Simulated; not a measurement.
## CrAuS₂: pressure against volume

CrAuS₂, R-3m, a = 3.538 Å, c = 21.337 Å. The structure is a COD entry; whether it is the stable form wasn't checked. The program: r2SCAN, PAW, 500 eV, Γ-centred 9×9×9 mesh on 4 atoms, Gaussian smearing 0.02 eV; collinear spin, largest moment 2.7 μB. Shape and atoms are relaxed at each volume; pressure is positive in compression.

```
V (Å³/atom) P (GPa)
     18.122     5.39
     18.700        ?
     19.279     0.00
     19.857    -2.14
     20.435    -3.97
```

Task: Take V0 = 19.279 Å³/atom, fit the third-order Birch–Murnaghan form to the other rows, and predict the missing pressure.

Result: With the Eulerian strain f = ½[(V0/V)^(2/3) − 1] and y = P/[3f(1 + 2f)^(5/2)], the form is the line y = B0 + 1.5 B0 (B0′ − 4) f. Rows (f, y): 0.02106, 77.0; -0.00975, 76.9; -0.01904, 76.6. Means f = -0.002577, y = 76.833; Σ(Δf)² = 0.0008812, ΣΔfΔy = 0.007303; the slope is their ratio. y = 76.85 + 8.287 f GPa, so B0 = 76.8 GPa and B0′ = 4 + 2 × (8.287)/(3 × 76.85) = 4.07. At V = 18.700, f = 0.01027, y = 76.94 and P = 2.49 GPa. The run gave 2.50 GPa, so the fit is 0.01 GPa too low, a small miss on the scale of the series.

The state reached may not be the lowest one. The cell holds one magnetic atom, so it can only be ferromagnetic; an antiferromagnetic order may lie lower. Spin–orbit coupling is left out, which can shift energies with elements as heavy as these.

Wall time of the runs with 4 atoms in the input, where recorded: r2SCAN fixed-volume relaxation (4 runs), 1.9 to 3.8 min each on one thread (processor not recorded); r2SCAN cell relaxation, 19 min on one thread of Arm Neoverse V2. This isn't a like-for-like benchmark. Some hosts were shared, and the program was a development build.
